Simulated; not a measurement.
Crystal: NbC (Niobocarbide).

```
Nb C
1.0
     0.00000    2.23455    2.23455
     2.23455    0.00000    2.23455
     2.23455    2.23455    0.00000
Nb C
1 1
Direct
  0.00000 0.00000 0.00000
  0.50000 0.50000 0.50000
```

A run of the program on this cell left the log below. Logs are shortened: lines on timing, memory, paths and dates and some standing lists are left out, and cuts for length are marked.

```text
Warning: RAYON_NUM_THREADS=1 ignored (pool sized by the plan → 1); use --threads N
hamiltonian.pseudopotentials.datasets: crystal makes datasets for this crystal and solves the spheres of its atoms anew in each pass: cutoff 320.0 eV, the density's 1280.0 eV; for an error of 0.50 meV an atom under PBE, 1.0 meV for the cell; an energy difference from a run of another recipe may be off by several times the error for the cell, under r2SCAN by more, where some 0.1 meV an atom stays at smaller errors; C in spheres of 0.979 Å, 4 of its electrons in bands; Nb in spheres of 1.249 Å, 13 of its electrons in bands
band count auto-derived: 15 (N_el = 17.0; filled up to band 9; 13 by the electrons, moments and atoms)
Engine: dft, aarch64-unknown-linux-gnu
Pseudopotentials: kind: all_electron
Pseudopotential: Nb, paw, valence charge 13, recommended cutoff 320 eV (normal), crystal/all_electron/pbesol/scalar/gaussian/Nb, Koelling and Harmon's equation, gaussian nucleus
Pseudopotential: C, paw, valence charge 4, recommended cutoff 320 eV (normal), crystal/all_electron/pbesol/scalar/gaussian/C, Koelling and Harmon's equation, gaussian nucleus
Functional definition: PBEsol
  exchange = pbesol_x
  correlation = pbesol_c
Crystal: 2 atoms, lattice volume = 22.315 Å³
Basis set: ecut = 320 eV, 283 PW (Γ), exchange–correlation on 40×40×40 points (8 copies of the dense FFT grid, shifted against one another)
Bands: 15, of which v1, the nominal top of the filled ones, is band 9 counted from 1 (8 counted from 0)
Symmetry: 48 space group operations
Space group: Fm-3m (ITA 225), of the structure as read, at distance tolerance 2.8e-5 Å
k-points: 47 of 1000
Non-local potential: Nb, projectors of the file, l = 0: 2, l = 1: 2, l = 2: 2
Non-local potential: C, projectors of the file, l = 0: 1, l = 1: 1
PAW form: soft (Blöchl's): semilocal exchange-correlation on the pseudo side does not see the compensation charge
PAW one-centre angular grid: Nb, 590 points (default); XC on its mesh's 1857 points in the sphere
PAW one-centre angular grid: C, 110 points (default); XC on its mesh's 1963 points in the sphere
Initial density: superposition of atomic densities (neutral atoms: chi_scale 0, normalization atom)
Initial wavefunctions: pseudopotential atomic-orbital guess
Functional: x = pbesol(κ = 0.804, μ = 0.12345679012345678), c = pbesol(β = 0.046)
iter 1 solved again at ethr=8.38e-2 eV; its pass at ethr=1.00e-1 eV (dr2=1.42e1 eV) is discarded
SCF iter   1: F=—  HF=-104926.218001 eV  |F-HF|=—  |Δ(HF+E_count)|=         —  Δρ=2.13e-1  dr2=1.45e1  ethr=8.38e-2  ⟨swp⟩=2.0  Hψ=3838  notcnv=0
[... 12 lines left out ...]
  greatest PAW one-centre occupation: 0.993 electrons in one spin orbital (limit 2), on the Nb atom at site 0 (counted from 0), in its partial waves of l = 0
NSCF: frozen V_eff on 85 k-points
SCF converged after 9 iterations
Free energy (F): -104922.777923 eV
Harris-Foulkes:  -104922.777923 eV  (|F-HF|=1.08e-9)
Internal energy: -104922.775056 eV  (E = F + TS)
E sigma→0 (E₀):  -104922.776490 eV
Entropy (-TS):   -0.002867 eV (-1.434 meV/atom)
Past the cutoff: the bands carry plane waves up to 1.75 times it, of which those up to 1.5 times it add -0.000286 eV an atom, each by itself; the spheres take 0.000177 eV an atom off the energy for waves past 1.75 times it
By the cutoff:   a pressure is off by up to 0.007 GPa (1.2 times the spheres' own share and the shells' term, over an atom's volume, and 0.004 GPa: a bound that held against runs at twice the plane waves)
Past the cutoffs: a stress includes 0.0015 GPa for waves and charges beyond them, in addition to the slope of what the spheres take
In the spheres:  the bands' charges fall short by 1.0e-6 e at most (sound up to 1e-3)
Fermi energy:    20.427754 eV
--- Per-component energies (eV) ---
  E_band       = -3.188810
  E_kinetic    = 357.278289
  E_local      = -462.558119  (includes V_loc(G=0)·N_el)
  E_nonlocal   = 44.185872
  E_hartree    = 245.332120
  E_xc         = -160.509293
  E_vxc        = -209.874913  (∫ρ·V_xc dr)
  E_paw        = -105408.948040  (= ΣΔE_a)
  E_vpaw       = -2234.378606  (= ΣTr[D̂ρ^β])
  E_ewald      = -1549.049658
  E_smearing   = -0.002867  (= −TS)
  E_closure    = 2011.493771  (closes the sum)
  Σ components = -104922.777923   (vs F -104922.777923, Δ=0.00e0)
  The terms above E_closure are by the made datasets' own strengths, without shells solved beside the bands.
--- Forces (eV/Å), atoms counted from 1 ---
  atom   1  Nb    -0.00000000     0.00000000    -0.00000000
  atom   2  C      0.00000000    -0.00000000    -0.00000000
  max |Σ_I F_I| component: 3.62e-30 eV/Å
--- Stress (GPa, compression-positive) ---
       -4.175523      -0.000000       0.000000
        0.000000      -4.175523       0.000000
        0.000000       0.000000      -4.175523
  P = ⅓ Tr σ = -4.1755 GPa (-41.755 kbar)
--- Band table (eV; the first three rows and the last of 47) ---
  k-point 0: bands = ["-35.1190", "-10.8651", "-10.8651", "-10.8651", "7.0867", "19.1619", "19.1619", "19.1619", "20.2963", "20.2963", "20.2963", "20.8409", "20.8409", "28.1349"]
  k-point 1: bands = ["-35.1087", "-10.9519", "-10.8732", "-10.8732", "7.3401", "18.1994", "18.5691", "18.5691", "19.6671", "19.6671", "20.7826", "22.5650", "22.5650", "28.5825"]
  k-point 2: bands = ["-35.0817", "-11.1736", "-10.8943", "-10.8943", "8.0430", "16.6242", "17.2357", "17.2357", "20.2618", "20.2618", "21.3380", "24.7333", "24.7333", "29.4306"]
  k-point 46: bands = ["-34.9739", "-11.4595", "-11.3182", "-11.1720", "9.1658", "16.0506", "16.1057", "16.2124", "21.2642", "22.7319", "23.7572", "25.2673", "26.2695", "32.8884"]
```

Q: What input gives this log?

A: Band structure with PBEsol, no spin polarisation. The files as run (others can give the same):

input.yaml
```yaml
crystal:
  lattice:
    - [0.0, 2.23455, 2.23455]
    - [2.23455, 0.0, 2.23455]
    - [2.23455, 2.23455, 0.0]
  atoms:
    - { symbol: Nb, position: [0.0, 0.0, 0.0] }
    - { symbol: C, position: [0.5, 0.5, 0.5] }
kpoints:
  mp_grid: { grid: [10, 10, 10] }
  band_path:
    path:
      - [0.0, 0.0, 0.0]
      - [0.5, 0.0, 0.5]
      - [0.5, 0.25, 0.75]
      - [0.375, 0.375, 0.75]
      - [0.0, 0.0, 0.0]
      - [0.5, 0.5, 0.5]
      - [0.625, 0.25, 0.625]
      - [0.5, 0.25, 0.75]
    npoints: 12
scf:
  occupations: { method: fermi_dirac, width: 0.05 }
hamiltonian:
  xc: pbesol
  pseudopotentials: { kind: all_electron, datasets: crystal }
output:
  forces: true
  stress: true
  eigenvalues: true
```

Potentials or basis: all-electron PAW datasets made for the crystal.
Launch:
```sh
$ dft run input.yaml --threads 1 --pin off --max-ram 3072MiB --backend cpu --events-out ev --progress --plain --runs-dir out
```

Run time: the PBEsol band structure behind this (2 atoms in its input) took 12 s on one thread of Arm Neoverse V1, with a peak memory of 0.4 GiB. The host was shared, so the time is rough. The program was a development build.
